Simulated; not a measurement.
# ErNiC2 (Amm2): equation of state

How stiff is ErNiC2 in PBE, and what volume does it want? The cell is scaled to several volumes.

Everything below comes from runs of the program. Logs are shortened: lines on timing, memory, paths and dates and some standing lists are left out, and cuts for length are marked.

## (1) Starting point

Symmetry: Amm2, No. 38, orthorhombic system. Conventional cell: a = 3.523 Å, b = 4.470 Å, c = 5.950 Å, α = 90.00°, β = 90.00°, γ = 90.00°. Around Er (site symmetry mm2) lie 8 C at 2.60 to 2.63 Å and 6 Ni at 2.91 to 2.92 Å. Around Ni (site symmetry mm2) lie 4 C at 1.92 to 1.97 Å. C (site symmetry m) is surrounded by 1 C at 1.37 Å.

The cell comes from a database or a generator and needn't be the stable form of this composition.

## (2) Single point, PBE, collinear spin, ferromagnetic start, 11.01 Å³/atom (volume scaled by 0.94)

Contents of input.yaml:

```yaml
crystal:
  lattice:
    - [3.4513851017, 0.0, 0.0]
    - [0.0, 2.1895419754, 2.9143695196]
    - [0.0, -2.1895419754, 2.9143695196]
  atoms:
    - { symbol: Er, position: [0.0, 0.00291914, 0.00291914], spin: 3.0 }
    - { symbol: Ni, position: [0.5, 0.61272729, 0.61272729], spin: 1.0 }
    - { symbol: C, position: [0.5, 0.14930015, 0.45605443] }
    - { symbol: C, position: [0.5, 0.45605443, 0.14930015] }
hamiltonian:
  xc: pbe
  pseudopotentials: { kind: paw }
magnetization:
  spin_polarized: true
kpoints:
  mp_grid: { grid: [8, 8, 8] }
scf:
  occupations: { method: fermi_dirac, width: 0.05 }
output:
  forces: true
  stress: true
  eigenvalues: true
```

Potentials or basis: built-in PAW.

The run is started by

```sh
$ dft run input.yaml --threads 2 --pin off --max-ram 5120MiB --backend cpu --events-out ev --progress --plain --runs-dir out
```

Output:

```text
Warning: RAYON_NUM_THREADS=2 ignored (pool sized by the plan → 2); use --threads N
Engine: dft, x86_64-unknown-linux-gnu
Pseudopotentials: kind: paw
Pseudopotential: Er, paw, valence charge 22, recommended cutoff 420 eV (normal), Er.paw
Pseudopotential: Ni, paw, valence charge 18, recommended cutoff 420 eV (normal), Ni.paw
Pseudopotential: C, paw, valence charge 4, recommended cutoff 420 eV (normal), C.paw
Functional definition: PBE
  parameter kappa = 0.804
  parameter beta = 0.06672455060314922
  exchange = pbe_x(kappa = kappa, mu = beta*pi^2/3)
  correlation = pbe_c(beta = beta)
Crystal: 4 atoms, lattice volume = 44.048 Å³
Basis set: ecut = 420 eV, 853 PW (Γ), exchange–correlation on 48×50×50 points (8 copies of the dense FFT grid, shifted against one another)
Bands: 32, of which v1, the nominal top of the filled ones, is band 24 counted from 1 (23 counted from 0)
Symmetry: 4 space group operations
Space group: Amm2 (ITA 38), of the structure as read, at distance tolerance 3.5e-5 Å
Magnetic group: BNS 38.187 (UNI 285), of the structure as read, at distance tolerance 3.5e-5 Å
k-points: 105 of 512 (time reversal used)
Non-local potential: Er, projectors of the file, l = 0: 3, l = 1: 2, l = 2: 2, l = 3: 3
Non-local potential: Ni, projectors of the file, l = 0: 3, l = 1: 2, l = 2: 3, l = 3: 1
Non-local potential: C, projectors of the file, l = 0: 2, l = 1: 2, l = 2: 1
PAW form: soft (Blöchl's): semilocal exchange-correlation on the pseudo side does not see the compensation charge
PAW one-centre angular grid: Er, 590 points (default); XC on 64 Gauss nodes
PAW one-centre angular grid: Ni, 590 points (default); XC on 64 Gauss nodes
PAW one-centre angular grid: C, 110 points (default); XC on 64 Gauss nodes
Initial density: superposition of atomic densities (chi_scale 0.1, normalization cell, long waves kept (reshape's long-wave potential 0.00 eV rms))
Starting moments: Σ|m| = 4 μB on 2 of 4 sites
Initial wavefunctions: pseudopotential atomic-orbital guess
Functional: x = pbe(κ = 0.804, μ = 0.2195149727645171), c = pbe(β = 0.06672455060314922)
SCF iter   1: F=—  HF=-18434.795774 eV  |F-HF|=—  |Δ(HF+E_count)|=         —  Δρ=1.23e-1 (↑1.23e-1 ↓4.75e-2)  dr2=7.80e0  dr2_m=1.16e0  M=2.598 μB ∫|m|=2.711 μB  β_m=0.30  ethr=3.10e-3  ⟨swp⟩=5.3  Hψ=30134  notcnv=0
Mixer restart at iter 1: flushing history
preconditioner: auto → Kerker (q_TF=auto, 2.768 Å⁻¹)  [metal: Δε(μ)=0.003 eV  Ē_g=11.388 eV  σ=0.050 eV  W_gap=0.01  n_scr=16 (ndim 8)  ℏωp=34.5 eV  f_vac=0.000  D(μ)=9.77/eV (n_scr^D=186)]
spin=Collinear: Kerker preconditioning applied to the charge; magnetization (m = ρ↑ − ρ↓) channel mixes plain (no charge-response kernel on spin).
SCF iter   2: F=—  HF=-18429.531419 eV  |F-HF|=—  |Δ(HF+E_count)|=    5.26e0  Δρ=6.97e-2 (↑6.97e-2 ↓3.54e-2)  dr2=2.43e0  dr2_m=6.58e-1  M=2.568 μB ∫|m|=2.665 μB  β_m=0.47  ethr=3.10e-3  ⟨swp⟩=3.1  Hψ=15467  notcnv=0  defer=485
[... 16 lines left out ...]
SCF iter  15: F=—  HF=-18429.701514 eV  |F-HF|=—  |Δ(HF+E_count)|=    1.84e0  Δρ=5.67e-3 (↑2.14e-3 ↓5.67e-3)  dr2=1.55e-2  dr2_m=1.66e-3  M=2.731 μB ∫|m|=2.756 μB  β_m=0.82  ethr=1.55e-6  ⟨swp⟩=7.2  Hψ=30195  notcnv=0  defer=304
SCF iter  16: F=—  HF=-18429.729625 eV  |F-HF|=—  |Δ(HF+E_count)|=   2.81e-2  Δρ=5.74e-3 (↑3.86e-3 ↓5.74e-3)  dr2=2.08e-2  dr2_m=1.94e-3  M=2.700 μB ∫|m|=2.726 μB  β_m=0.85  ethr=1.55e-6  ⟨swp⟩=3.4  Hψ=19574  notcnv=0  defer=306
SCF iter  17: F=—  HF=-18429.740430 eV  |F-HF|=—  |Δ(HF+E_count)|=   1.08e-2  Δρ=6.11e-3 (↑4.73e-3 ↓6.11e-3)  dr2=3.49e-2  dr2_m=1.52e-3  M=2.676 μB ∫|m|=2.701 μB  β_m=0.41  ethr=1.55e-6  ⟨swp⟩=3.5  Hψ=19767  notcnv=0  defer=313
SCF iter  18: F=—  HF=-18429.737349 eV  |F-HF|=—  |Δ(HF+E_count)|=   3.08e-3  Δρ=1.42e-3 (↑9.51e-4 ↓1.42e-3)  dr2=2.70e-3  dr2_m=1.55e-4  M=2.657 μB ∫|m|=2.684 μB  β_m=0.70  ethr=1.55e-6  ⟨swp⟩=3.2  Hψ=16320  notcnv=0  defer=316
SCF iter  19: F=—  HF=-18429.736952 eV  |F-HF|=—  |Δ(HF+E_count)|=   3.97e-4  Δρ=8.48e-4 (↑2.47e-4 ↓8.48e-4)  dr2=5.07e-4  dr2_m=8.25e-5  M=2.666 μB ∫|m|=2.693 μB  β_m=0.85  ethr=1.55e-6  ⟨swp⟩=2.0  Hψ=11837  notcnv=0  defer=314
SCF iter  20: F=—  HF=-18429.737126 eV  |F-HF|=—  |Δ(HF+E_count)|=   1.74e-4  Δρ=2.22e-4 (↑7.76e-5 ↓2.22e-4)  dr2=2.43e-5  dr2_m=3.38e-6  M=2.659 μB ∫|m|=2.687 μB  β_m=0.92  ethr=1.06e-6  ⟨swp⟩=2.2  Hψ=11496  notcnv=0  defer=315
SCF iter  21: F=—  HF=-18429.737217 eV  |F-HF|=—  |Δ(HF+E_count)|=   9.13e-5  Δρ=9.52e-5 (↑7.98e-5 ↓9.52e-5)  dr2=8.96e-6  dr2_m=1.97e-7  M=2.661 μB ∫|m|=2.689 μB  β_m=0.96  ethr=5.07e-8  ⟨swp⟩=2.4  Hψ=12092  notcnv=0  defer=315
[... 4 lines left out ...]
SCF iter  25: F=—  HF=-18429.651230 eV  |F-HF|=—  |Δ(HF+E_count)|=         —  Δρ=1.06e-3 (↑4.45e-4 ↓1.06e-3)  dr2=8.02e-4  dr2_m=4.94e-5  M=2.618 μB ∫|m|=2.672 μB  ethr=2.42e-6  ⟨swp⟩=3.0  Hψ=13597  notcnv=0  defer=320
Mixer restart at iter 25: flushing history
SCF iter  26: F=—  HF=-18429.737218 eV  |F-HF|=—  |Δ(HF+E_count)|=         —  Δρ=5.20e-5 (↑1.91e-5 ↓5.20e-5)  dr2=8.50e-7  dr2_m=1.94e-7  M=2.661 μB ∫|m|=2.689 μB  β_m=0.96  ethr=1.87e-8  ⟨swp⟩=6.1  Hψ=18768  notcnv=0  defer=299
SCF iter  27: F=—  HF=-18429.737219 eV  |F-HF|=—  |Δ(HF+E_count)|=   1.76e-6  Δρ=6.46e-5 (↑6.15e-5 ↓6.46e-5)  dr2=4.42e-6  dr2_m=2.07e-8  M=2.661 μB ∫|m|=2.689 μB  β_m=0.96  ethr=1.77e-9  ⟨swp⟩=3.2  Hψ=16093  notcnv=0  defer=298
SCF iter  28: F=—  HF=-18429.737219 eV  |F-HF|=—  |Δ(HF+E_count)|=   7.14e-7  Δρ=5.37e-5 (↑4.64e-5 ↓5.37e-5)  dr2=2.44e-6  dr2_m=3.19e-8  M=2.661 μB ∫|m|=2.689 μB  β_m=0.79  ethr=1.77e-9  ⟨swp⟩=3.1  Hψ=13793  notcnv=0  defer=299
SCF iter  29: F=—  HF=-18429.737218 eV  |F-HF|=—  |Δ(HF+E_count)|=   2.47e-7  Δρ=2.83e-5 (↑2.09e-5 ↓2.83e-5)  dr2=6.44e-7  dr2_m=1.37e-8  M=2.661 μB ∫|m|=2.689 μB  β_m=0.77  ethr=1.77e-9  ⟨swp⟩=2.2  Hψ=10678  notcnv=0  defer=299
SCF iter  30: F=—  HF=-18429.737218 eV  |F-HF|=—  |Δ(HF+E_count)|=   8.96e-8  Δρ=1.89e-5 (↑1.75e-5 ↓1.89e-5)  dr2=3.41e-7  dr2_m=1.56e-9  M=2.661 μB ∫|m|=2.689 μB  β_m=0.61  ethr=1.34e-9  ⟨swp⟩=2.0  Hψ=11103  notcnv=0  defer=298
SCF iter  31: F=—  HF=-18429.737218 eV  |F-HF|=—  |Δ(HF+E_count)|=   5.44e-8  Δρ=5.09e-6 (↑3.97e-6 ↓5.09e-6)  dr2=2.15e-8  dr2_m=6.90e-10  M=2.661 μB ∫|m|=2.689 μB  β_m=0.81  ethr=7.10e-10  ⟨swp⟩=2.1  Hψ=9762  notcnv=0  defer=298
SCF iter  32: F=—  HF=-18429.737218 eV  |F-HF|=—  |Δ(HF+E_count)|=   3.49e-9  Δρ=1.89e-6 (↑9.61e-7 ↓1.89e-6)  dr2=1.92e-9  dr2_m=2.02e-10  M=2.661 μB ∫|m|=2.689 μB  β_m=0.90  ethr=4.48e-11  ⟨swp⟩=2.0  Hψ=11557  notcnv=0  defer=298
SCF iter  33: F=-18429.737218 eV  HF=-18429.737218 eV  |F-HF|=1.39e-8  |Δ(HF+E_count)|=   1.55e-9  Δρ=5.07e-6 (↑1.18e-6 ↓5.07e-6)  dr2=1.25e-8  dr2_m=2.35e-9  M=2.661 μB ∫|m|=2.689 μB  ethr=4.00e-12  ⟨swp⟩=6.8  Hψ=28392  notcnv=0
SCF 1 converged in 33 iterations: F = -18429.737218 eV  dr2 = 1.25e-8
SCF converged after 33 iterations
Magnetization: 2.6613 μB (25.3307 up, 22.6693 down)
Absolute magnetization: 2.6854 μB (∫|ρ↑−ρ↓|, with the PAW one-centre terms)
Spin contamination: 0.0493 ħ² per cell (⟨S²⟩ above its minimum at these occupations)
Per-site moments (μB) at R_I (Å): [(2.6150142985485156, 1.0502059000621158), (0.03470108783945126, 0.7749968319250753), (0.0004906889195106052, 0.554112382059724), (0.0004906889195105611, 0.554112382059724)]
Free energy (F): -18429.737218 eV
Harris-Foulkes:  -18429.737218 eV  (|F-HF|=1.39e-8)
Internal energy: -18429.690237 eV  (E = F + TS)
E sigma→0 (E₀):  -18429.713728 eV
Entropy (-TS):   -0.046982 eV (-11.745 meV/atom)
Fermi energy:    17.200205 eV
--- Per-component energies (eV) ---
  E_band       = -140.331076
  E_kinetic    = 854.158592
  E_local      = -8039.375517  (includes V_loc(G=0)·N_el)
  E_nonlocal   = 1345.516603
  E_hartree    = 3410.601916
  E_xc         = -383.854857
  E_vxc        = -466.794885  (∫ρ·V_xc dr)
  E_paw        = -8946.594019  (= ΣΔE_a)
  E_vpaw       = -655.036705  (= ΣTr[D̂ρ^β])
  E_aug_tail   = 0.000573  (compensation charges beyond the density's cutoff)
  E_ewald      = -6670.143527
  E_smearing   = -0.046982  (= −TS)
  E_closure    = 0.000000  (closes the sum)
  Σ components = -18429.737218   (vs F -18429.737218, Δ=0.00e0)
--- Forces (eV/Å), atoms counted from 1 ---
  atom   1  Er    -0.00000000    -0.00000000    -0.13236331
  atom   2  Ni     0.00000000    -0.00000000     0.04078811
  atom   3  C     -0.00000000    -0.54795046     0.04579057
  atom   4  C     -0.00000000     0.54795046     0.04579057
  max |Σ_I F_I| component: 5.94e-6 eV/Å
--- Stress (GPa, compression-positive) ---
       13.080040      -0.000000       0.000000
       -0.000000      24.406527      -0.000000
        0.000000      -0.000000      21.238918
  P = ⅓ Tr σ = 19.5752 GPa (195.752 kbar)
--- Band table (eV; the first three rows and the last of 210) ---
  k-point 0 ↑: bands = ["-86.9627", "-47.5406", "-47.5152", "-47.0423", "-32.2217", "-6.2245", "-6.2072", "-6.1875", "0.8708", "8.5253", "10.0981", "11.6139", "13.0023", "13.4069", "13.8445", "13.9429", "14.1641", "14.1826", "14.8694", "14.9377", "14.9428", "14.9699", "15.1067", "15.3945", "16.0252", "18.0131", "18.1115", "19.7437", "21.8258", "22.0827", "22.2560", "23.3049"]
  k-point 1 ↑: bands = ["-86.9627", "-47.5407", "-47.5152", "-47.0423", "-32.2200", "-6.2595", "-6.2187", "-6.1944", "0.9835", "8.3267", "10.1870", "11.8151", "12.8447", "13.4793", "13.8140", "13.9237", "14.1652", "14.2992", "14.7884", "14.9098", "14.9476", "14.9914", "15.0960", "15.0969", "15.8701", "17.9240", "18.6414", "19.6866", "21.7559", "22.0136", "22.4087", "23.6714"]
  k-point 2 ↑: bands = ["-86.9627", "-47.5408", "-47.5154", "-47.0422", "-32.2158", "-6.3990", "-6.2045", "-6.1929", "1.2616", "7.9019", "10.4474", "12.1512", "12.5111", "13.5471", "13.7225", "13.9192", "14.1578", "14.4861", "14.4879", "14.7100", "14.9262", "14.9662", "14.9976", "15.1372", "15.7004", "17.8727", "19.4583", "19.4892", "21.9633", "21.9656", "22.6448", "23.5289"]
  k-point 104 ↓: bands = ["-86.9176", "-47.4919", "-47.4684", "-47.0099", "-31.0358", "-5.9093", "-5.6830", "-5.5364", "1.7651", "8.7987", "9.5577", "11.3144", "12.1330", "13.2416", "13.9450", "14.9247", "15.3984", "15.6358", "16.0805", "16.1326", "16.1662", "16.1795", "16.7718", "17.3168", "17.3493", "17.3940", "19.6205", "22.1330", "24.0817", "24.5512", "24.7215", "25.3204"]
```

Run time: 43 s. Hardware: 2 threads of INTEL XEON PLATINUM 8581C at 2.30GHz (Emerald Rapids), shared host; peak memory 0.66 GiB.

What came out:

```
Free energy            : -18429.7372 eV
Pressure               : 19.6 GPa
Band gap on the k mesh : none (metal or under the smearing width)
Net moment             : 2.66 μB per cell
Absolute moment        : 2.69 μB per cell
Site moments           : Er +2.62; Ni +0.03; C +0.00 μB
```

Caveat: the magnetic or orbital state may not be the lowest; spin-orbit coupling is left out, which moves the levels of the heavy elements; without U or exact exchange the f levels are misplaced, which can close gaps and shift moments and volumes.

[end of part 1 of 2]
